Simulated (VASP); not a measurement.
# NiO2 (C2/m) in VASP: notebook, part 2 of 2

VASP 6.6.1.

## Step 3: Single point, LDA+U, collinear spin, twin_end start

Contents of INCAR:

```
SYSTEM = NiO2
PREC = Accurate
ENCUT = 520
EDIFF = 1E-6
ISMEAR = 0
SIGMA = 0.05
LREAL = .False.
LASPH = .True.
NELM = 150
ALGO = Fast
ISIF = 2
LWAVE = .False.
LCHARG = .False.
ISPIN = 2
MAGMOM = 1.78 0.14 0.14
LORBIT = 11
LMAXMIX = 4
LDAU = .True.
LDAUTYPE = 1
LDAUL = 2 -1
LDAUU = 8 0
LDAUJ = 0.9 0
LDAUPRINT = 1
GGA = CA
NBANDS = 22
```

Contents of KPOINTS:

```
regular mesh
0
Gamma
  8 8 4
  0 0 0
```

Contents of POSCAR:

```
NiO2
1.0
    2.4376995600     -1.4070497400      0.0000000000
    2.4376995600      1.4070497400      0.0000000000
   -1.6073197100      0.0000000000      4.5253091800
Ni O
1 2
Direct
    0.0000000000      0.0000000000      0.0000000000
    0.7380000000      0.7380000000      0.2310000000
    0.2620000000      0.2620000000      0.7690000000
```

Potentials or basis: VASP PAW LDA potentials, release 64 (Ni, O).

Command:

```bash
> cat potpaw_LDA.64/Ni/POTCAR potpaw_LDA.64/O/POTCAR > POTCAR
> mpirun -np 1 vasp_std > vasp.out
```

OUTCAR:

```text
SYSTEM = NiO2
   PREC = Accurate
   ENCUT = 520
   EDIFF = 1E-6
   ISMEAR = 0
   LREAL = .False.
   LASPH = .True.
   NELM = 150
   ISIF = 2
   ISPIN = 2
   LORBIT = 11
   GGA = CA

 ion  position               nearest neighbor table
   1  0.000  0.000  0.000-   2 1.92   2 1.92   3 1.92   3 1.92   2 1.95   3 1.95
   2  0.738  0.738  0.231-   1 1.92   1 1.92   1 1.95
   3  0.262  0.262  0.769-   1 1.92   1 1.92   1 1.95

  LATTYP: Found a base centered monoclinic cell.
 ALAT       =     4.8753991200
 B/A-ratio  =     0.5772039193
 C/A-ratio  =     0.9850025755
 COS(beta)  =    -0.3346992427

  Lattice vectors:

 A1 = (   2.4376995600,  -1.4070497400,   0.0000000000)
 A2 = (   2.4376995600,   1.4070497400,   0.0000000000)
 A3 = (  -1.6073197100,   0.0000000000,   4.5253091800)

Analysis of symmetry for initial positions (statically):
=====================================================================
[... 240 lines left out ...]
  band No.  band energies     occupation
      1     -16.0517      1.00000
      2     -13.9669      1.00000
      3      -4.4363      1.00000
      4      -4.0973      1.00000
      5      -4.0448      1.00000
      6      -2.4945      1.00000
[... 1193 lines left out ...]
     21      25.1549      0.00000
     22      25.6884      0.00000

 [... further k-points ...]
[... 5 lines left out ...]
  --------------------------------------------------------------------------------------
  -------------------------------------------------------------------------------------
  Total       -4.3178894     -4.2823152     -5.1966976      0.0000000      0.0000000      0.3387393
  in kB     -222.8508078   -221.0147852   -268.2070240      0.0000000      0.0000000     17.4826904
  external PRESSURE =    -237.3575390 kB  Pullay stress =       0.0000000 kB

 VOLUME and BASIS-vectors are now :
 -----------------------------------------------------------------------------
  energy-cutoff  :      520.00
  volume of cell :       31.04
      direct lattice vectors                 reciprocal lattice vectors
     2.437699560 -1.407049740  0.000000000     0.205111412 -0.355353465  0.072852396
     2.437699560  1.407049740  0.000000000     0.205111412  0.355353465  0.072852396
    -1.607319710  0.000000000  4.525309180     0.000000000  0.000000000  0.220979376

 POSITION                                       TOTAL-FORCE (eV/Angst)
 -----------------------------------------------------------------------------------
      0.00000      0.00000      0.00000         0.000000      0.000000      0.000000
      3.22675      0.00000      1.04535         0.158564      0.000000     -2.284984
      0.04133      0.00000      3.47996        -0.158564      0.000000      2.284984
 -----------------------------------------------------------------------------------
    total drift:                                0.000000      0.000000     -0.000000

  FREE ENERGIE OF THE ION-ELECTRON SYSTEM (eV)
  ---------------------------------------------------
  free  energy   TOTEN  =       -15.9624612717 eV

  energy  without entropy=      -15.9622196368  energy(sigma->0) =      -15.96234045

 total charge

# of ion       s       p       d       tot
------------------------------------------
    1        0.455   0.682   8.316   9.453
    2        1.584   3.235   0.000   4.820
    3        1.584   3.235   0.000   4.820
--------------------------------------------------
tot          3.623   7.152   8.316  19.092

 magnetization (x)

# of ion       s       p       d       tot
------------------------------------------
    1        0.013   0.016   0.839   0.868
    2        0.001  -0.370   0.000  -0.369
    3        0.001  -0.370   0.000  -0.369
--------------------------------------------------
tot          0.015  -0.725   0.839   0.130
```

stdout:

```text
POSCAR found type information on POSCAR NiO
 POSCAR found :  2 types and       3 ions
 scaLAPACK will be used
 LDA part: xc-table for (Slater(with rela. corr.)+CA(PZ))
 , standard interpolation
 POSCAR, INCAR and KPOINTS ok, starting setup
 FFT: planning ... GRIDC
 FFT: planning ... GRID_SOFT
 FFT: planning ... GRID
 WAVECAR not read
 entering main loop
WARNING in EDDRMM: call to ZHEGV failed, returncode =   8  4     20
WARNING in EDDRMM: call to ZHEGV failed, returncode =   6  3     20
WARNING in EDDRMM: call to ZHEGV failed, returncode =   8  4     20
WARNING in EDDRMM: call to ZHEGV failed, returncode =   6  3     20
```

It took 3.3 min on 1 thread of AMD EPYC 7R13 (Zen 3), shared host; peak memory 0.17 GiB.

What came out:

* Free energy: -15.9625 eV
* Pressure: -23.7 GPa
* Largest force: 2.290 eV/Å
* Band gap on the k mesh: none (metal or under the smearing width)
* Net moment: 0.00 μB per cell
* Site moments: Ni +0.87; O -0.37 μB
* Valence electrons inside the program's atomic spheres: Ni 9.45; O 4.82

Forces on the atoms (eV/Å):
```
Ni   0.000  0.000  0.000
O    0.159  0.000 -2.285
O   -0.159  0.000  2.285
```

Levels at points of the mesh, in eV from the Fermi level:
Spin up:
| k point | band 9 | band 10 | band 11 | band 12 | band 13 | band 14 |
| --- | --- | --- | --- | --- | --- | --- |
| (0.00, 0.00, 0.00) | -0.40 | -0.32 | 0.05 | 1.12 | 1.26 | 7.49 |
| (0.50, 0.00, 0.00) | -2.58 | -1.73 | -1.63 | 0.47 | 0.96 | 12.35 |
| (0.50, 0.50, 0.00) | -2.85 | -1.88 | -1.22 | 1.06 | 1.26 | 11.35 |
| (0.00, 0.00, 0.50) | -1.36 | -0.51 | -0.41 | 1.18 | 1.35 | 9.30 |
| (0.50, 0.00, 0.50) | -2.91 | -1.86 | -1.25 | 1.08 | 1.18 | 11.41 |
| (0.50, 0.50, 0.50) | -2.52 | -1.68 | -1.50 | 0.35 | 1.06 | 12.40 |
Spin down:
```
           k point  band 9  band 10  band 11  band 12  band 13  band 14
(0.00, 0.00, 0.00)   -0.99    -0.93    -0.74     2.78     2.81     7.29
(0.50, 0.00, 0.00)   -2.36    -2.18    -2.09     2.43     2.76    12.16
(0.50, 0.50, 0.00)   -2.39    -1.87    -1.87     2.74     2.90    11.23
(0.00, 0.00, 0.50)   -1.69    -1.10    -1.02     2.81     2.86     9.03
(0.50, 0.00, 0.50)   -2.38    -1.98    -1.92     2.69     2.88    11.29
(0.50, 0.50, 0.50)   -2.20    -2.16    -2.11     2.48     2.77    12.20
```

Eigenvalues of the final occupation matrices:
| site | spin | trace | eigenvalues |
| --- | --- | --- | --- |
| site 1 d | 1 | 4.59 | 0.81 0.82 0.99 0.99 0.99 |
| site 1 d | 2 | 3.76 | 0.37 0.40 1.00 1.00 1.00 |

Caveat: forces of over 1 eV/Å show positions far from the minimum, so gaps and moduli don't describe the material at rest.
